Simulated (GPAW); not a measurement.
NbIr:

```
CELL_PARAMETERS angstrom
2.85035 0.00000 0.00000
0.00000 2.85035 0.00000
0.00000 0.00000 3.86100
ATOMIC_POSITIONS crystal
Ir 0.00000 0.00000 0.00000
Nb 0.50000 0.50000 0.50000
```

| Property | Result |
| --- | --- |
| Program | GPAW 26.7.0 |
| Task | single point |
| Functional | PBE |
| Potentials or basis | GPAW PAW data sets (gpaw-data 1.2.1) |
| Cutoff | 600 eV |
| Basis | pw |
| k mesh | 9 × 9 × 7 |
| Occupations | fermi-dirac, width 0.05 eV |
| Spin | no spin polarisation |

On this cell: pressure 5.0 GPa; largest force under 0.003 eV/Å; band gap on the k mesh none (metal or under the smearing width).

The same run follows on a disturbed copy (atoms moved at random, drawn with an rms of 0.05 Å):

```
Ir Nb
1.0
     2.85035    0.00000    0.00000
     0.00000    2.85035    0.00000
     0.00000    0.00000    3.86100
Ir Nb
1 1
Direct
  0.00211 0.99702 0.99892
  0.50037 0.51114 0.49203
```

**Question.** What changes?

**Answer.** The energy (extrapolated to zero smearing) moves by +3.8 meV/atom; pressure 5.2 GPa; largest force 0.336 eV/Å; band gap on the k mesh none (metal or under the smearing width).

Forces on the atoms (eV/Å):
```
Ir  -0.026  0.206 -0.264
Nb   0.026 -0.206  0.264
```

Stress tensor (GPa, compression positive):
```
 4.47  0.00  0.02
 0.00  4.41 -0.19
 0.02 -0.19  6.70
```

Of two timed runs behind this (PBE single point; inputs of 2 atoms), the shorter took 43 s of wall time and the longer 3.2 min, on one thread of Arm Neoverse V1. The hosts were shared with other jobs, which can slow a run.
